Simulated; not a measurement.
# MoSe2: stress in a strained cell

Aim: deform MoSe2 (zz strain of +2 %) and compute stress, forces and field gradients with LAPW, PAW and all-electron datasets made for the crystal.

Program: an electronic-structure code. Level of theory: DFT PBEsol, scalar-relativistic. These are calculated values, not measurements.

**1. Starting point**

Symmetry: R3m, No. 160, trigonal system. Conventional cell: a = 3.292 Å, b = 3.292 Å, c = 19.392 Å, α = 90.00°, β = 90.00°, γ = 120.00°. Mo (site symmetry 3m) has 6 Se at 2.49 Å in its first shell of neighbours. Around Se (site symmetry 3m) lie 3 Mo at 2.49 Å.

As a file:

```xyz
3
Lattice="1.6460 0.9503 6.4640 -1.6460 0.9503 6.4640 0.0000 -1.9006 6.4640" Properties=species:S:1:pos:R:3 pbc="T T T"
Mo    0.0000    0.0000   12.9286
Se    0.0000    0.0000    4.8551
Se    0.0000    0.0000    8.0806
```

Atoms are numbered in the order of the input: Mo1, Se2, Se3.

**2. The deformed structure**

Space group R3m before, R3m after.

**3. LAPW, all electrons**

File input.yaml:

```yaml
crystal:
  lattice:
    - [1.6460009463, 0.9503190894, 6.59328]
    - [-1.6460009463, 0.9503190894, 6.59328]
    - [0.0, -1.9006381789, 6.59328]
  atoms:
    - { symbol: Mo, position: [0.6667, 0.6667, 0.6667] }
    - { symbol: Se, position: [0.2503666667, 0.2503666667, 0.2503666667] }
    - { symbol: Se, position: [0.4167, 0.4167, 0.4167] }
kpoints:
  mp_grid: { grid: [14, 14, 14] }
  band_path:
    path:
      - [0.0, 0.0, 0.0]
      - [-0.5, -0.5, -0.5]
      - [-0.5, -0.180516502, -0.8194834981]
      - [-0.180516502, 0.1805165019, -0.5]
      - [0.0, 0.0, -0.5]
      - [0.0, 0.0, 0.0]
      - [0.0, 0.340258251, -0.340258251]
      - [-0.340258251, 0.0, -0.659741749]
      - [-0.5, 0.0, -0.5]
    npoints: 5
scf:
  occupations: { method: fermi_dirac, width: 0.08 }
hamiltonian:
  xc: pbesol
  pseudopotentials: { kind: all_electron, lapw: { basis_error: 0.0005 } }
output:
  forces: true
  stress: true
  eigenvalues: true
```

On the command line:

```sh
$ dft run input.yaml --threads 1 --pin off --max-ram 4096MiB --backend cpu --events-out ev --progress --plain --runs-dir out
```

What it wrote, shortened:

```text
LAPW: plane waves up to 9.059 Å⁻¹, error target 5.0e-4 eV per atom; small_component_spin mean_spin; Se in spheres of 1.242 Å, 24 of its electrons in bands, Dirac shells []; Mo in spheres of 1.270 Å, 32 of its electrons in bands, Dirac shells []
[...]
Pseudopotentials: kind: all_electron
Pseudopotential: Mo, LAPW, valence charge 32, Koelling and Harmon's equation, gaussian nucleus
Pseudopotential: Se, LAPW, valence charge 24, Koelling and Harmon's equation, gaussian nucleus
Functional definition: PBEsol
[...]
Crystal: 3 atoms, lattice volume = 61.880 Å³
Basis set: ecut = 312.6975456523817 eV, 769 PW (Γ), FFT grids on a1−a3, a2−a3, a3, exchange–correlation at level 2
Bands: 48, of which v1, the nominal top of the filled ones, is band 40 counted from 1 (39 counted from 0)
Symmetry: 6 space group operations
Space group: R3m (ITA 160), of the structure as read, at distance tolerance 4.0e-5 Å
k-points: 288 of 2744 (time reversal used)
[...]
SCF iter   1: F=—  HF=-242284.041381 eV  |F-HF|=—  |Δ(HF+E_count)|=         —  Δρ=5.08e-2  dr2=2.10e0  ethr=2.62e-3  ⟨swp⟩=2.0  Hψ=85176  notcnv=0
[...]
the basis was enlarged: its passes take 581.8 KiB over the memory plan, 1 of 1 planned eigensolver slots
[...]
SCF iter  11: F=-242283.081799 eV  HF=-242283.081799 eV  |F-HF|=1.22e-8  |Δ(HF+E_count)|=   8.99e-9  Δρ=3.99e-6  dr2=1.45e-8  ethr=1.89e-10  ⟨swp⟩=3.0  Hψ=41706  notcnv=0
[...]
NSCF: frozen V_eff on 41 k-points
SCF converged after 11 iterations
Free energy (F): -242283.081799 eV
[...]
E sigma→0 (E₀):  -242283.081762 eV
Entropy (-TS):   -0.000074 eV (-0.025 meV/atom)
Fermi energy:    13.376346 eV
[...]
--- Forces (eV/Å), atoms counted from 1 ---
  atom   1  Mo     0.00000000    -0.00000000     0.10244127
  atom   2  Se    -0.00000000     0.00000000    -0.24111989
  atom   3  Se    -0.00000000    -0.00000000     0.13868979
[...]
--- Stress (GPa, compression-positive) ---
       -0.786236       0.000000       0.000000
        0.000000      -0.786236      -0.000000
        0.000000      -0.000000       1.388348
  P = ⅓ Tr σ = -0.0614 GPa (-0.614 kbar)
--- Band table (eV; the first three rows and the last of 288) ---
[...]
```

Run time: 4.1 min. Hardware: 1 thread of Intel Xeon 6975P-C (Granite Rapids), shared host; peak memory 1.7 GiB.

This run gives: pressure -0.06 GPa; gap 0.97 eV, indirect from T to Γ–S0; largest force 0.241 eV/Å.

**4. PAW on the default files**

File input.yaml:

```yaml
crystal:
  lattice:
    - [1.6460009463, 0.9503190894, 6.59328]
    - [-1.6460009463, 0.9503190894, 6.59328]
    - [0.0, -1.9006381789, 6.59328]
  atoms:
    - { symbol: Mo, position: [0.6667, 0.6667, 0.6667] }
    - { symbol: Se, position: [0.2503666667, 0.2503666667, 0.2503666667] }
    - { symbol: Se, position: [0.4167, 0.4167, 0.4167] }
kpoints:
  mp_grid: { grid: [14, 14, 14] }
scf:
  occupations: { method: fermi_dirac, width: 0.08 }
hamiltonian:
  xc: pbesol
  pseudopotentials: { kind: paw }
output:
  forces: true
  stress: true
  eigenvalues: true
  efg: { contact_densities: true }
```

On the command line:

```sh
$ dft run input.yaml --threads 1 --pin off --max-ram 4096MiB --backend cpu --events-out ev --progress --plain --runs-dir out
```

What it wrote, shortened:

```text
[...]
Mo: output.efg is read without spin–orbit coupling, which moves field gradients at and beside such atoms by some per cent and up to a factor of two; PAW files take it under magnetization.noncollinear and magnetization.spin_orbit
[...]
Pseudopotentials: kind: paw
Pseudopotential: Mo, paw, valence charge 14, recommended cutoff 420 eV (normal)
Pseudopotential: Se, paw, valence charge 16, recommended cutoff 420 eV (normal)
Functional definition: PBEsol
[...]
Crystal: 3 atoms, lattice volume = 61.880 Å³
Basis set: ecut = 420 eV, 1241 PW (Γ), FFT grids on a1−a3, a2−a3, a3, exchange–correlation on 48×48×96 points (8 copies of the dense FFT grid, shifted against one another)
Bands: 28, of which v1, the nominal top of the filled ones, is band 23 counted from 1 (22 counted from 0)
Symmetry: 6 space group operations
[...]
  atom   1  Mo     0.00000000    -0.00000000     0.10224465
  atom   2  Se    -0.00000000     0.00000000    -0.24081315
  atom   3  Se     0.00000000    -0.00000000     0.13847178
[...]
--- Stress (GPa, compression-positive) ---
       -0.794932       0.000000       0.000000
        0.000000      -0.794932      -0.000000
        0.000000      -0.000000       1.383797
  P = ⅓ Tr σ = -0.0687 GPa (-0.687 kbar)
--- PAW observables at the nuclei: V_zz in 10²¹ V/m², potentials from the cell's mean, atoms counted from 1 ---
  atom   1  Mo V_zz =    -7.148451   η = 0.0000   by run symmetry: allowed
            electrostatic potential = -6352.224198 V   contact ρ = 594299.960181 e/Å³
  atom   2  Se V_zz =   -10.479891   η = 0.0000   by run symmetry: allowed
            electrostatic potential = -4713.545782 V   contact ρ = 262403.704057 e/Å³
  atom   3  Se V_zz =   -10.569046   η = 0.0000   by run symmetry: allowed
            electrostatic potential = -4713.541565 V   contact ρ = 262403.764246 e/Å³
--- Band table (eV; the first three rows and the last of 288) ---
[...]
```

Run time: 19 s. Hardware: 1 thread of Intel Xeon 6975P-C (Granite Rapids), shared host; peak memory 0.71 GiB.

Read from it: pressure -0.07 GPa; gap on the k mesh 0.97 eV; largest force 0.241 eV/Å; Vzz Mo1 -7.15 (η = 0.00), Se2 -10.48 (η = 0.00), Se3 -10.57 (η = 0.00) (10²¹ V/m²).

**5. Datasets made for this crystal**

input.yaml, as its differences from that of step 4:

```diff
@@ -15,3 +15,3 @@
   xc: pbesol
-  pseudopotentials: { kind: paw }
+  pseudopotentials: { kind: all_electron, datasets: crystal }
 output:
```

On the command line:

```sh
$ dft run input.yaml --threads 1 --pin off --max-ram 4096MiB --backend cpu --events-out ev --progress --plain --runs-dir out
```

What it wrote, shortened:

```text
[...]
band count auto-derived: 15 (N_el = 18.0; filled up to band 9; 13 by the electrons, moments and atoms)
Mo: output.efg is read without spin–orbit coupling, which moves field gradients at and beside such atoms by some per cent and up to a factor of two; PAW files take it under magnetization.noncollinear and magnetization.spin_orbit
[...]
Pseudopotentials: kind: all_electron
Pseudopotential: Mo, paw, valence charge 14, recommended cutoff 280 eV (normal), Koelling and Harmon's equation, gaussian nucleus
Pseudopotential: Se, paw, valence charge 16, recommended cutoff 280 eV (normal), Koelling and Harmon's equation, gaussian nucleus
Functional definition: PBEsol
[...]
Crystal: 3 atoms, lattice volume = 61.880 Å³
Basis set: ecut = 280 eV, 683 PW (Γ), FFT grids on a1−a3, a2−a3, a3, exchange–correlation on 48×48×90 points (8 copies of the dense FFT grid, shifted against one another)
[...]
       -0.787650       0.000000       0.000000
        0.000000      -0.787650      -0.000000
        0.000000      -0.000000       1.387545
  P = ⅓ Tr σ = -0.0626 GPa (-0.626 kbar)
  It holds what live shells' own plane waves past their cutoff add
--- PAW observables at the nuclei: V_zz in 10²¹ V/m², potentials from the cell's mean, atoms counted from 1 ---
  atom   1  Mo V_zz =    -7.225429   η = 0.0000   by run symmetry: allowed
            electrostatic potential = -6350.459480 V   contact ρ = 594348.461232 e/Å³
  atom   2  Se V_zz =   -10.604184   η = 0.0000   by run symmetry: allowed
            electrostatic potential = -4711.885621 V   contact ρ = 262471.666647 e/Å³
  atom   3  Se V_zz =   -10.691824   η = 0.0000   by run symmetry: allowed
            electrostatic potential = -4711.884508 V   contact ρ = 262471.727529 e/Å³
--- Band table (eV; the first three rows and the last of 288) ---
  k-point 0: bands = ["-1.8631", "-0.5165", "6.5605", "10.3519", "10.3519", "11.3656", "11.3656", "11.9274", "12.0196", "15.4629", "15.4629", "15.8631", "15.8631"]
[...]
```

It took 52 s on 1 thread of Intel Xeon 6975P-C (Granite Rapids), shared host; peak memory 1.5 GiB.

Result: pressure -0.06 GPa; gap on the k mesh 0.97 eV; largest force 0.241 eV/Å; Vzz Mo1 -7.23 (η = 0.00), Se2 -10.60 (η = 0.00), Se3 -10.69 (η = 0.00) (10²¹ V/m²).

**6. Stress and forces compared**

Stress (GPa, compression positive):

```csv
method,xx,yy,zz,yz,xz,xy
LAPW,-0.79,-0.79,1.39,0.00,0.00,0.00
PAW,-0.79,-0.79,1.38,0.00,0.00,0.00
crystal datasets,-0.79,-0.79,1.39,0.00,0.00,0.00
```

Forces (eV/Å):

```csv
atom,LAPW x,LAPW y,LAPW z,PAW x,PAW y,PAW z,crystal datasets x,crystal datasets y,crystal datasets z
Mo1,0.000,0.000,0.102,0.000,0.000,0.102,0.000,0.000,0.102
Se2,0.000,0.000,-0.241,0.000,0.000,-0.241,0.000,0.000,-0.241
Se3,0.000,0.000,0.139,0.000,0.000,0.138,0.000,0.000,0.139
```

```
          method  pressure (GPa)  gap on the k mesh (eV)  largest force (eV/Å)  Vzz Mo1 (10²¹ V/m²)  Vzz Se2 (10²¹ V/m²)  Vzz Se3 (10²¹ V/m²)  SCF cycles, by the record's count
            LAPW           -0.06                    0.97                 0.241                    –                    –                    –                                 11
             PAW           -0.07                    0.97                 0.241                -7.15               -10.48               -10.57                                  7
crystal datasets           -0.06                    0.97                 0.241                -7.23               -10.60               -10.69                                 12
```

**7. Outcome**

| quantity | value |
| --- | --- |
| pressure | LAPW -0.06, PAW -0.07, crystal datasets -0.06 GPa |
| largest shear or deviatoric stress (LAPW) | 1.45 GPa |

The largest part of the stress beyond the pressure is 1.45 GPa in size, in the zz component; the atoms are carried along and not relaxed. No run of the undeformed cell stands beside it, so pressure and stress hold what the given cell had before the change, as far as its symmetry allows. PAW: stress within 0.01 GPa of LAPW, forces within 1 meV/Å. Crystal datasets: stress within 0.01 GPa of LAPW, forces within 1 meV/Å.
